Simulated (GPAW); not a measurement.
# In2Te3 (Imm2) in GPAW: equation of state with PBE

Aim: the equation of state of In2Te3 with PBE.

Program: GPAW 26.7.0. These are calculated values, not measurements. Logs are shortened: lines on timing, memory, paths and dates and some standing lists are left out, and cuts for length are marked. The log counts tension as positive stress, the text compression.

**1. The structure**

Symmetry: Imm2, No. 44, orthorhombic system. Conventional cell: a = 4.474 Å, b = 13.414 Å, c = 6.449 Å, α = 90.00°, β = 90.00°, γ = 90.00°. Te (site symmetry m) is surrounded by 3 In at 2.86 to 2.89 Å. Around Te (site symmetry mm2) lie 2 In at 2.76 Å. In (site symmetry m) is surrounded by 4 Te at 2.76 to 2.89 Å.

The cell is a database's computed one.

**2. Equation of state, PBE**

run.py

```python
from ase import Atoms
from ase.eos import EquationOfState
from ase.io import Trajectory
from ase.units import GPa
from ase.parallel import parprint
from gpaw import GPAW, PW

atoms = Atoms(['Te', 'Te', 'Te', 'In', 'In'],
              cell=[[-2.2370915, 6.706784095, 3.2243583125],
                    [2.2370915, -6.706784095, 3.2243583125],
                    [2.2370915, 6.706784095, -3.2243583125]],
              scaled_positions=[[0.370984, 0.0234335, 0.3475505],
                                [0.9731835, 0.9731835, 0.0],
                                [0.675883, 0.0234335, 0.6524495],
                                [0.078747, 0.240054, 0.838693],
                                [0.401361, 0.240054, 0.161307]],
              pbc=True)

traj = Trajectory('eos.traj', 'w')
volumes, energies = [], []
for x in [0.94, 0.96, 0.98, 1.0, 1.02, 1.04, 1.06]:
    a = atoms.copy()
    a.set_cell(atoms.cell * x**(1 / 3), scale_atoms=True)
    calc = GPAW(mode=PW(600),
                xc='PBE',
                kpts={'size': (5, 5, 5), 'gamma': True},
                occupations={'name': 'fermi-dirac', 'width': 0.05},
                nbands=37,
                convergence={'density': 1e-05, 'energy': 1e-05},
                maxiter=150,
                txt=f'eos-{x:.2f}.txt')
    a.calc = calc
    energies.append(a.get_potential_energy(force_consistent=True))
    volumes.append(a.get_volume())
    p = -a.get_stress()[:3].mean() / GPa
    calc.write(f'eos-{x:.2f}.gpw')
    traj.write(a)
    parprint(f'{x:.2f} {volumes[-1]:10.4f} A^3 {energies[-1]:14.6f} eV {p:9.3f} GPa', flush=True)

v0, e0, B = EquationOfState(volumes, energies, eos='birchmurnaghan').fit()
parprint(f'V0 = {v0:.4f} A^3, E0 = {e0:.6f} eV, B0 = {B / GPa:.2f} GPa')
```

Potentials or basis: GPAW PAW data sets (gpaw-data 1.2.1), pw.

Started as:

```
> OMP_NUM_THREADS=1 mpirun -n 4 gpaw python run.py
```

Log:

```text
__  _  _
 | _ |_)|_||  |
 |__||  | ||/\| - 26.7.0

Input parameters:
  mode=PW(ecut=600.0),
  convergence={'density': 1e-05, 'energy': 1e-05},
  kpts=MonkhorstPack(size=(5, 5, 5), gamma=True),
  maxiter=150,
  nbands=37,
  occupations=Occupations(name='fermi-dirac', width=0.05),
  xc=XC(name='PBE')

Diagonalizing LCAO Hamiltonian
Converting LCAO to pw mode

       Te

             Te

        InTe

               In

Atoms  # Å, Bohr magnetons
|   | symbol |         x |        y |         z |    initial magnetic moments |
|---|--------|-----------|----------|-----------|-----------------------------|
| 0 |     Te |  0.000000 | 4.566725 |  0.148031 | ( 0.0000,  0.0000,  0.0000) |
| 1 |     Te |  0.000000 | 0.000000 |  6.147671 | ( 0.0000,  0.0000,  0.0000) |
| 2 |     Te |  0.000000 | 8.573020 |  0.148031 | ( 0.0000,  0.0000,  0.0000) |
| 3 |     In |  2.191424 | 4.450340 | -1.642098 | ( 0.0000,  0.0000,  0.0000) |
| 4 |     In | -0.000000 | 2.119533 |  1.516439 | ( 0.0000,  0.0000,  0.0000) |

Unit cell  # Å
| periodic |         x |         y |         z |  lengths |     angles |
|----------|-----------|-----------|-----------|----------|------------|
|      yes | -2.191424 |  6.569873 |  3.158537 | 7.611959 | 146.536383 |
|      yes |  2.191424 | -6.569873 |  3.158537 | 7.611959 |  60.667365 |
|      yes |  2.191424 |  6.569873 | -3.158537 | 7.611959 | 130.968420 |

Number of symmetries: 4
Symmetry operations  # r_c * U_cc + t_c -> r_c
|   | kind |            matrix            |
|---|------|------------------------------|
| 0 |  σ   |  1, 1, 1,  0, 0,-1,  0,-1, 0 |
| 1 |  E   |  1, 0, 0,  0, 1, 0,  0, 0, 1 |
| 2 |  C2  |  0, 1, 0,  1, 0, 0, -1,-1,-1 |
| 3 |  σ   |  0, 0,-1,  1, 1, 1, -1, 0, 0 |

BZ-sampling:
  Number of BZ points: 125
  Number of IBZ points: 27

  Monkhorst-Pack size: [5, 5, 5]
  Monkhorst-Pack shift: [0, 0, 0]

K-points  # in reciprocal-cell coordinates
|     |                                coordinates |     weight |
|-----|--------------------------------------------|------------|
|   0 | (  0.00000000,   0.00000000,   0.00000000) | 0.00800000 |
|   1 | (  0.20000000,  -0.20000000,  -0.20000000) | 0.01600000 |
|   2 | (  0.20000000,  -0.20000000,   0.00000000) | 0.03200000 |
|   3 | (  0.20000000,  -0.20000000,   0.20000000) | 0.01600000 |
|   4 | (  0.20000000,   0.00000000,  -0.20000000) | 0.03200000 |
|   5 | (  0.20000000,   0.00000000,   0.00000000) | 0.03200000 |
|   6 | (  0.20000000,   0.20000000,  -0.20000000) | 0.01600000 |
|   7 | (  0.40000000,  -0.40000000,  -0.40000000) | 0.01600000 |
|   8 | (  0.40000000,  -0.40000000,  -0.20000000) | 0.03200000 |
|   9 | (  0.40000000,  -0.40000000,   0.00000000) | 0.03200000 |
| ... |                                            |            |
|  26 | (  0.40000000,   0.40000000,   0.40000000) | 0.06400000 |

Plane wave coefficients: 6094
Cutoff: 600.0 eV

Spin-components: 1 (collinear spins)
Bands:           37
Projectors:      27
Spin-degeneracy: 2
Datatype:        complex128

Parallelization:
  kpt:    4
  domain: 1
  band:   1

Density:
  Valence electrons: 44.0
  Components: 1
  Grid points: [45 45 45]
  Charge: 0.0  # |e|

Potential:
  Grid points: [45 45 45]

species:
  Te:
    name:    Tellurium
    Z:       52.0
    valence: 6
    core:    46
    charge:  0.0  # [|e|]
    compensation charges:
      type: gauss
      rc: 0.36  # [Å]
      lmax: 2
    cutoffs:
      filter: 2.09  # [Å]
      core: 3.17  # [Å]
    projectors
    | kind |    occ | energy [eV] | rcut [Å] |
    |------|--------|-------------|----------|
    |   5s |  2.000 |     -15.089 |    1.180 |
    |   5p |  4.000 |      -5.955 |    1.196 |
    |    s |        |      12.123 |    1.180 |
    |    p |        |      21.256 |    1.196 |
    |    d |        |       0.000 |    1.238 |

    Using partial waves for Te as LCAO basis

  In:
    name:    Indium
    Z:       49.0
    valence: 13
    core:    36
    charge:  0.0  # [|e|]
    compensation charges:
      type: gauss
      rc: 0.36  # [Å]
      lmax: 2
    cutoffs:
      filter: 2.09  # [Å]
      core: 2.48  # [Å]
    projectors
    | kind |    occ | energy [eV] | rcut [Å] |
    |------|--------|-------------|----------|
    |   5s |  2.000 |      -8.203 |    1.185 |
    |   5p |  1.000 |      -2.521 |    1.244 |
    |   4d | 10.000 |     -18.629 |    1.148 |
    |    s |        |      19.008 |    1.185 |
    |    p |        |      24.691 |    1.244 |
    |    d |        |       8.583 |    1.148 |

    Using partial waves for In as LCAO basis

Reference energy: -874322.889622  # eV

eigensolver:
  PPCG
  Converge bands: occupied
  niter=2

density mixing:
  MSR1-Mixer
  Pratt-step length: 0.05
  Maximum mixing coefficient: 0.75
  Old densities: 10
  SVD Regularization: 0.005
  Good broyden scale: 1.0
  Trust region scale: 1.0
  Backstep threshold: 4.0
  History deletion threshold: 6.0
  Fourier metric: weight=20.0, sigma=0.015

occupation numbers:
  Fermi-Dirac:
    width: 0.0500  # eV

poisson solver:
  ecut: 4800.0  # eV

xc functional:
  name: PBE with 2 nearest neighbor stencil

convergence criteria:
- Maximum integral of absolute [dens]ity change: 1e-05 electrons / valence electron
- Maximum [total energy] change in last 3 cyles: 1e-05 eV / valence electron
- Maximum integral of absolute [eigenst]ate change: 4e-08 eV^2 / valence electron
maximum number of iterations: 150

SCF iterations
|iter     | |      energy | eigst |  dens |
|---------|-|-------------|-------|-------|
|iter:   1| |  -16.960287 | +0.12 |       |
|iter:   2| |  -16.947019 | -1.80 | -1.23 |
|iter:   3| |  -16.693836 | -2.03 | -1.27 |
|iter:   4| |  -16.671034 | -3.08 | -1.70 |
|iter:   5| |  -16.671745 | -4.12 | -2.29 |
|iter:   6| |  -16.671890 | -4.78 | -2.77 |
|iter:   7| |  -16.671893c| -5.78 | -3.24 |
|iter:   8| |  -16.671902c| -6.66 | -3.71 |
|iter:   9| |  -16.671901c| -7.65c| -4.31 |
|iter:  10| |  -16.671901c| -7.78c| -4.81 |
|iter:  11| |  -16.671901c| -8.26c| -5.25c|

Converged in 11 steps
Energy contributions relative to reference atoms: (reference = -874322.889622)

Energy contributions:
  Kinetic:          56.807120
  Coulomb:         -54.099212
  Zero:              0.787248
  External:          0.000000
  Xc:              -20.166657
  Entropy:          -0.000800
  Spinorbit:         0.000000
  ----------------------------
  Free energy:     -16.672301
  Extrapolated:    -16.671901

dipole moment: (-24.580169, 17.648756, 2.177983)  # |e|*Ang

Fermi level: 4.616
Eigenvalues  # (at kpt = [0.000, 0.000, 0.000])
| band index |      eig [eV] | occ [0-2] |
|------------|---------------|-----------|
|          0 |       -10.576 |     2.000 |
|        ... |               |           |
|         14 |        -0.172 |     2.000 |
|         15 |         0.476 |     2.000 |
|         16 |         0.952 |     2.000 |
|         17 |         2.027 |     2.000 |
|         18 |         2.611 |     2.000 |
|         19 |         3.702 |     2.000 |
[... 8 lines left out ...]
|         28 |         9.424 |     0.000 |
|         29 |         9.597 |     0.000 |
|        ... |               |           |
|         36 |        12.632 |     0.000 |

Gap: 0.272 eV
Transition (v -> c):
  (s=0, k=11, n=21, [0.40, -0.40, 0.40]) -> (s=0, k=0, n=22, [0.00, 0.00, 0.00])
Direct/indirect transitions are different
Direct gap: 0.340 eV
Transition at: (s=0, k=0, n=21, [0.00, 0.00, 0.00])

Stress tensor  # eV/Ang^3
|         x |         y |         z |
|-----------|-----------|-----------|
| -0.011412 | -0.000000 | -0.000000 |
| -0.000000 | -0.015111 |  0.000000 |
| -0.000000 |  0.000000 | -0.014127 |

# Writing to eos-0.94.gpw (mode='')
```

Wall time 6.2 min (4 MPI ranks of Arm Neoverse V2, shared host); peak memory 0.58 GiB.

Results:

- Equilibrium volume: 38.48 Å³/atom
- Bulk modulus at fixed shape and positions: 34 GPa
- Pressure derivative of the bulk modulus: 4.9

Energy against volume, from the lowest point:
```
volume (Å³/atom)  energy (meV/atom)
          36.380              13.46
          37.154               5.06
          37.928               0.72
          38.702               0.00
          39.476               2.49
          40.250               7.84
          41.024              15.73
```

Caveat: the cell was scaled at fixed shape and fractional positions, which overstates the stiffness of a crystal with free parameters, most of all of layers and chains; the program warned that so skewed a cell can give wrong results. The run has no spin-orbit coupling, so splittings on Te are missing.
